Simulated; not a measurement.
The system is SiO2.

```
Si O
1.0
     4.91497    0.00000    0.00000
    -2.45748    4.25649    0.00000
     0.00000    0.00000    5.43130
Si O
3 6
Direct
  0.46891 0.00000 0.33333
  0.00000 0.46891 0.66667
  0.53109 0.53109 0.00000
  0.85583 0.58661 0.88178
  0.73078 0.14417 0.54844
  0.41339 0.26922 0.21511
  0.14417 0.73078 0.45156
  0.58661 0.85583 0.11822
  0.26922 0.41339 0.78489
```

The cell comes from a database or a generator and needn't be the stable form of this composition.

A run of the program on this cell left the log below. Logs are shortened: lines on timing, memory, paths and dates and some standing lists are left out, and cuts for length are marked.

```text
Warning: RAYON_NUM_THREADS=4 ignored (pool sized by the plan → 4); use --threads N
Engine: dft, x86_64-unknown-linux-gnu
Pseudopotentials: kind: paw
Pseudopotential: Si, paw, valence charge 4, recommended cutoff 420 eV (normal), Si.paw
Pseudopotential: O, paw, valence charge 6, recommended cutoff 420 eV (normal), O.paw
Functional definition: PBE
  parameter kappa = 0.804
  parameter beta = 0.06672455060314922
  exchange = pbe_x(kappa = kappa, mu = beta*pi^2/3)
  correlation = pbe_c(beta = beta)
Crystal: 9 atoms, lattice volume = 113.625 Å³
Basis set: ecut = 420 eV, 2209 PW (Γ), exchange–correlation on 72×72×80 points (8 copies of the dense FFT grid, shifted against one another)
Bands: 33, of which v1, the nominal top of the filled ones, is band 24 counted from 1 (23 counted from 0)
Symmetry: 6 space group operations
Space group: P3121 (ITA 152), of the structure as read, at distance tolerance 4.8e-5 Å
k-points: 27 of 180 (time reversal used)
Non-local potential: Si, projectors of the file, l = 0: 2, l = 1: 2, l = 2: 2
Non-local potential: O, projectors of the file, l = 0: 2, l = 1: 2, l = 2: 1
PAW form: soft (Blöchl's): semilocal exchange-correlation on the pseudo side does not see the compensation charge
PAW one-centre angular grid: Si, 110 points (default); XC on 64 Gauss nodes
[... 134 lines left out ...]
  E_ewald      = -1826.512275
  E_smearing   = -0.000000  (= −TS)
  E_closure    = 0.000000  (closes the sum)
  Σ components = -5322.222175   (vs F -5322.222175, Δ=0.00e0)
--- Forces (eV/Å), atoms counted from 1 ---
  atom   1  Si     0.00149736     0.00000000    -0.00000000
  atom   2  Si    -0.00074868     0.00129675     0.00000000
  atom   3  Si    -0.00074868    -0.00129675     0.00000000
  atom   4  O     -0.00045714    -0.00039735    -0.00032413
  atom   5  O     -0.00011555     0.00059457    -0.00032413
  atom   6  O      0.00057269    -0.00019722    -0.00032413
  atom   7  O      0.00057269     0.00019722     0.00032413
  atom   8  O     -0.00011555    -0.00059457     0.00032413
  atom   9  O     -0.00045714     0.00039735     0.00032413
  max |Σ_I F_I| component: 6.53e-17 eV/Å
--- Stress (GPa, compression-positive) ---
        0.020615       0.000000      -0.000000
       -0.000000       0.020615      -0.000000
       -0.000000      -0.000000       0.005513
  P = ⅓ Tr σ = 0.0156 GPa (0.156 kbar)
--- Band table (eV; the first three rows and the last of 27) ---
  k-point 0: bands = ["-17.2320", "-15.7914", "-15.7914", "-15.1915", "-15.1578", "-15.1578", "-6.2504", "-6.2504", "-3.4077", "-3.3085", "-3.1582", "-3.1582", "-0.7806", "-0.7806", "-0.6659", "-0.4002", "0.5051", "0.5051", "0.5056", "1.0461", "1.0461", "1.4933", "1.6636", "1.6636", "7.6758", "11.0837", "11.0837", "11.3446", "11.3446", "12.4338", "13.2267", "13.9499", "14.6062"]
  k-point 1: bands = ["-17.1591", "-16.2158", "-15.4251", "-15.1892", "-15.1661", "-15.1507", "-6.9251", "-5.4156", "-3.4920", "-3.4223", "-3.4183", "-2.8379", "-0.8647", "-0.6059", "-0.6016", "-0.2850", "0.3159", "0.4319", "0.4982", "0.6436", "1.0508", "1.5751", "1.6797", "1.8890", "8.0559", "10.9730", "10.9848", "11.0300", "11.7591", "12.5859", "12.7901", "14.0239", "14.1245"]
  k-point 2: bands = ["-16.9477", "-16.6204", "-15.2076", "-15.1830", "-15.1748", "-15.1465", "-7.3059", "-4.5761", "-3.8902", "-3.5519", "-3.5445", "-2.5927", "-0.7474", "-0.5421", "-0.4913", "-0.0704", "0.0891", "0.2075", "0.2703", "0.4548", "0.8849", "1.7690", "1.8460", "1.9293", "9.0052", "10.1292", "10.8248", "11.2615", "11.9635", "12.3119", "12.9755", "13.4552", "13.6897"]
  k-point 26: bands = ["-16.7017", "-16.1902", "-15.9884", "-15.2386", "-15.2080", "-15.1889", "-5.9430", "-5.4459", "-4.5626", "-3.2004", "-2.9374", "-2.9260", "-1.1451", "-0.7527", "-0.7117", "0.0964", "0.1083", "0.1115", "0.9175", "0.9860", "1.1324", "1.3213", "1.3725", "1.5769", "10.3992", "11.2726", "11.5331", "11.9114", "11.9150", "11.9416", "12.5643", "12.8369", "13.2736"]
--- Relaxed structure (8 steps of the walk, 8 accepted, 2 SCFs on fresh bases) ---
  F+E_penalty+E_count = -5322.22217483 eV   max|allowed force component| = 1.497e-3 eV/Å   (the final SCF, on the basis selected at the relaxed cell)
  cell:  # Å, volume = 120.2548 Å³
    - [5.020252995575826, 2.9485908332179775e-11, 5.645433364901856e-18]
    - [-2.5101264978134488, 4.3476666275788505, -5.6454333648635654e-18]
    - [6.238506546782583e-18, -3.6018034340284525e-18, 5.509606527482365]
  atoms:
    - { symbol: Si, position: [0.4765082916742245, 8.591600093700551e-19, 0.3333333333333334] }
    - { symbol: Si, position: [8.271443006447345e-17, 0.4765082916742246, 0.6666666666666669] }
    - { symbol: Si, position: [0.5234917083257754, 0.5234917083257754, 2.2623721838817475e-19] }
    - { symbol: O, position: [0.8412888010517781, 0.5855280310559109, 0.8720727607682606] }
    - { symbol: O, position: [0.7442392300041332, 0.15871119894822214, 0.5387394274349272] }
    - { symbol: O, position: [0.4144719689440891, 0.25576076999586683, 0.20540609410159377] }
    - { symbol: O, position: [0.1587111989482221, 0.7442392300041332, 0.4612605725650729] }
    - { symbol: O, position: [0.585528031055911, 0.841288801051778, 0.12792723923173954] }
    - { symbol: O, position: [0.2557607699958669, 0.414471968944089, 0.7945939058984065] }
```

**Question.** What input gives this log?

**Answer.** Relaxation of cell and atoms with PBE, no spin polarisation. The files as run (others can give the same):

input.yaml
```yaml
crystal:
  lattice:
    - [4.9149661767, 0.0, 0.0]
    - [-2.4574830884, 4.2564855678, 0.0]
    - [0.0, 0.0, 5.43130114]
  atoms:
    - { symbol: Si, position: [0.46891141, 0.0, 0.3333333333] }
    - { symbol: Si, position: [0.0, 0.46891141, 0.6666666667] }
    - { symbol: Si, position: [0.53108859, 0.53108859, 0.0] }
    - { symbol: O, position: [0.85582882, 0.58660571, 0.8817756867] }
    - { symbol: O, position: [0.73077689, 0.14417118, 0.5484423533] }
    - { symbol: O, position: [0.41339429, 0.26922311, 0.21510902] }
    - { symbol: O, position: [0.14417118, 0.73077689, 0.4515576467] }
    - { symbol: O, position: [0.58660571, 0.85582882, 0.1182243133] }
    - { symbol: O, position: [0.26922311, 0.41339429, 0.78489098] }
hamiltonian:
  xc: pbe
  pseudopotentials: { kind: paw }
kpoints:
  mp_grid: { grid: [6, 6, 5] }
scf:
  occupations: { method: fermi_dirac, width: 0.05 }
output:
  forces: true
  stress: true
  eigenvalues: true
relax:
  f_tol: 0.01
  max_steps: 40
  cell: { stress_tol: 0.05 }
```

Potentials or basis: built-in PAW.
Launch:
```bash
$ dft run input.yaml --threads 4 --pin off --max-ram 11264MiB --backend cpu --events-out ev --progress --plain --runs-dir out
```

Caveat: odd divisions of the mesh miss points on the zone boundary, where band edges often lie, so the gap on the mesh can be too wide; the plane-wave basis is chosen anew once the cell has moved, so the energies of steps on either side of that aren't comparable; the pressure holds a Pulay correction of +0.6 GPa for the finite cutoff.

Timing: a run of the PBE cell relaxation behind this (9 atoms in its input) took 13 s of wall time on 4 threads of Intel Xeon 6975P-C (Granite Rapids), with a peak memory of 0.52 GiB. The host was shared, and the program was a development build.
